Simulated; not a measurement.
# SrHg, one cell by several methods

```
Sr Hg
1.0
     3.95500    0.00000    0.00000
     0.00000    3.95500    0.00000
     0.00000    0.00000    3.95500
Sr Hg
1 1
Cartesian
  1.9775 1.9775 1.9775
  0.0000 0.0000 0.0000
```

Atoms are numbered in the order listed.

The cell is COD entry 1523313, as deposited and not checked against the literature; nothing was relaxed.

Spin–orbit coupling is left out, though it moves levels of the heavy atoms by tenths of an eV or more.

Methods: DFT, LDA, PAW with the program's default frozen-core files, scalar-relativistic; DFT, LDA, all-electron LAPW, scalar-relativistic.

For PAW: a Γ-centred 8×8×8 k mesh, Fermi–Dirac smearing of 0.08 eV, cutoff 420 eV, no spin polarisation; the PAW files were made with PBE, and the program remakes their frozen cores for this functional. LAPW targets a basis error of 1 meV/atom. The runs share mesh, smearing and spin set-up. Plane-wave (PAW) pressures include the program's estimate of the Pulay term.

Stress and pressure are positive in compression.

Levels count from the Fermi level.

PAW results:

```json
{"quantity": "pressure (GPa)", "PAW": "-2.64"}
{"quantity": "highest filled level at M (eV)", "PAW": "-4.275"}
{"quantity": "lowest empty level at M (eV)", "PAW": "0.010"}
{"quantity": "highest filled level at X (eV)", "PAW": "-2.516"}
{"quantity": "lowest empty level at X (eV)", "PAW": "1.653"}
```

Task: What does full-potential LAPW give for the same quantities?

Result: 
| quantity | LAPW |
| --- | --- |
| pressure (GPa) | -2.64 |
| highest filled level at M (eV) | -4.275 |
| lowest empty level at M (eV) | 0.010 |
| highest filled level at X (eV) | -2.516 |
| lowest empty level at X (eV) | 1.652 |

Timing: of two timed runs behind this (inputs of 2 atoms), the shorter needed 3.9 s of wall time and the longer 9.8 s, on one thread (processor not recorded). Launch command: `dft run input.yaml --threads 1 --pin off --max-ram 2048MiB --backend cpu --events-out ev --progress --plain --runs-dir out`. The program was a development build.
